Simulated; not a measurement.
The system is SrTl.

```
CELL_PARAMETERS angstrom
4.03200 0.00000 0.00000
0.00000 4.03200 0.00000
0.00000 0.00000 4.03200
ATOMIC_POSITIONS crystal
Tl 0.50000 0.50000 0.50000
Sr 0.00000 0.00000 0.00000
```

Base run:

```yaml
Program: an electronic-structure code
Functional: RPBE
Potentials_or_basis: built-in PAW
Cutoff: "420 eV (not typed: the program's choice for these potentials)"
k_mesh: 7 × 7 × 7
Occupations: fermi-dirac, width 0.05 eV
Spin: no spin polarisation
```

Its results: band gap on the k mesh none (metal or under the smearing width); pressure 3.0 GPa.

Task: The run is repeated on the same cell with these changes: functional from RPBE to revPBE. What comes out?

Result: Band gap on the k mesh none (metal or under the smearing width); pressure 2.6 GPa.

Caveats: spin-orbit coupling is left out, which moves the levels of the heavy elements; the PAW data sets come from PBE, with cores solved anew for the run's functional, which leaves a small shift of forces and pressure.

Wall-clock times with 2 atoms in the input: revPBE band structure, 4.8 s; RPBE band structure, 5.3 s. They ran on 2 threads of Intel Xeon at 2.7 GHz. This isn't a like-for-like benchmark. The hosts were shared with other jobs. The program was a development build.
